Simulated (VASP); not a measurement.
Wanted: the native input for a VASP 6.6.1 run.

| Property | Result |
| --- | --- |
| Task | relaxation of cell and atoms |
| Functional | PBE |
| Dispersion | D3(BJ) |
| Potentials or basis | VASP PAW PBE potentials, release 64 (Mg, Sb) |
| Cutoff | 600 eV |
| k mesh | 12 × 12 × 12 |
| Occupations | gaussian, width 0.1 eV |
| Spin | no spin polarisation |
| Dipole correction | no |
| Further INCAR settings | ALGO = Normal; EDIFF = 1e-07; IBRION = 2; EDIFFG = -0.005; NSW = 70; ISIF = 3 |

The structure of MgSb lies in POSCAR:

```
MgSb
1.0
    0.0000000000      2.9717462872      2.9717462872
    2.9717462872      0.0000000000      2.9717462872
    2.9717462872      2.9717462872      0.0000000000
Mg Sb
1 1
Direct
    0.0000000000      0.0000000000      0.0000000000
    0.5000000000      0.5000000000      0.5000000000
```

The cell comes from a database or a generator and needn't be the stable form of this composition.

These files were run (other wordings do the same):

INCAR

```
SYSTEM = MgSb
PREC = Accurate ; ENCUT = 600
EDIFF = 1E-7 ; ISMEAR = 0
SIGMA = 0.1 ; LREAL = .FALSE.
LASPH = .TRUE. ; NELM = 100
ALGO = Normal ; ISIF = 3
LWAVE = .FALSE. ; LCHARG = .FALSE.
GGA = PE ; IVDW = 12
IBRION = 2 ; NSW = 70
EDIFFG = -0.005
```

KPOINTS

```
regular mesh
0
G
  12 12 12
  0 0 0
```

Potentials or basis: VASP PAW PBE potentials, release 64 (Mg, Sb).

Launch:

```bash
$ cat potpaw_PBE.64/Mg/POTCAR potpaw_PBE.64/Sb/POTCAR > POTCAR
$ mpirun -np 1 vasp_std > vasp.out
```

Results of the run:

The relaxed volume is 24.92 Å³/atom. The relaxed cell is a = 4.131 Å, b = 4.131 Å, c = 4.131 Å, α = 60.00°, β = 60.00°, γ = 60.00°. The space group after relaxing (to 0.05 Å) is Fm-3m (No. 225). The energy gained by relaxing is 10.2 meV/atom. The ionic steps are 3 and the pressure after relaxing is 0.0 GPa. The band gap on the k mesh is none (metal or under the smearing width). The dispersion energy per atom is -0.402 eV.

Caveat: pairwise dispersion overbinds metals, which lowers pressure and volume.

It took 58 s on 1 thread of Intel(R) Xeon(R) Platinum 8259CL CPU @ 2.50GHz (Skylake/Cascade Lake), with other jobs on the host, peak memory 0.24 GiB.
